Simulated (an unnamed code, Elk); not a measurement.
# unnamed-code LAPW against Elk on Tc

```yaml
crystal:
  lattice:
    - [2.74000, 0.00000, 0.00000]
    - [-1.37000, 2.37291, 0.00000]
    - [0.00000, 0.00000, 4.39800]
  atoms:
    - { symbol: Tc, position: [0.33333, 0.66667, 0.25000] }
    - { symbol: Tc, position: [0.66667, 0.33333, 0.75000] }
```

Atoms are numbered in the order listed.

The cell is COD entry 1541062, as deposited and not checked against the literature; nothing was relaxed.

All numbers are computed: DFT, PBE, all-electron LAPW, scalar-relativistic (unnamed code); DFT, PBE, all-electron APW+lo, Dirac cores, scalar-relativistic bands (Elk 11.2.3 with local patches).

For LAPW: a Γ-centred 17×17×9 k mesh, Fermi–Dirac smearing of 0.08 eV, basis error target 1 meV/atom, no spin polarisation. Elk uses a Γ-centred 14×14×8 k mesh, Fermi–Dirac smearing of 0.0272 eV, R·Kmax = 8 on the mean sphere radius, lmax = 10.

Levels are in eV from the Fermi level of each run, named by the unnamed code's filling and matched by band index.

Task: Give the gap or its absence and band levels at some symmetry points as each program finds them.

Result: Gap: none: bands cross the Fermi level, a metal.
| quantity | unnamed code | Elk | difference |
| --- | --- | --- | --- |
| third level below zero at A (0.000, 0.000, 0.500) | -1.675 | -1.661 | +0.014 |
| lowest empty level at A (0.000, 0.000, 0.500) | 1.871 | 1.891 | +0.020 |
| third level below zero at K (0.333, 0.333, 0.000) | -1.881 | -1.868 | +0.013 |
| highest filled level at K (0.333, 0.333, 0.000) | -0.042 | -0.022 | +0.020 |
| lowest empty level at K (0.333, 0.333, 0.000) | 2.310 | 2.339 | +0.029 |
| third empty level at K (0.333, 0.333, 0.000) | 2.708 | 2.733 | +0.025 |
| third level below zero at Γ (0.000, 0.000, 0.000) | -0.828 | -0.810 | +0.018 |
| highest filled level at Γ (0.000, 0.000, 0.000) | -0.113 | -0.093 | +0.020 |
| lowest empty level at Γ (0.000, 0.000, 0.000) | 1.676 | 1.688 | +0.012 |
| third empty level at Γ (0.000, 0.000, 0.000) | 2.544 | 2.565 | +0.021 |

Task: How closely do the listed levels (all under 8 eV) agree, and where least?

Result: On average within 19 meV; the largest difference is 29 meV, for the lowest empty level at K (0.333, 0.333, 0.000). Mesh, smearing or basis can differ between the runs, so the differences give a measure of numerical error and don't rank the programs.

Wall time of the runs with 2 atoms in the input: unnamed code, 47 s on one thread of Arm Neoverse V2. The unnamed code was a development build.
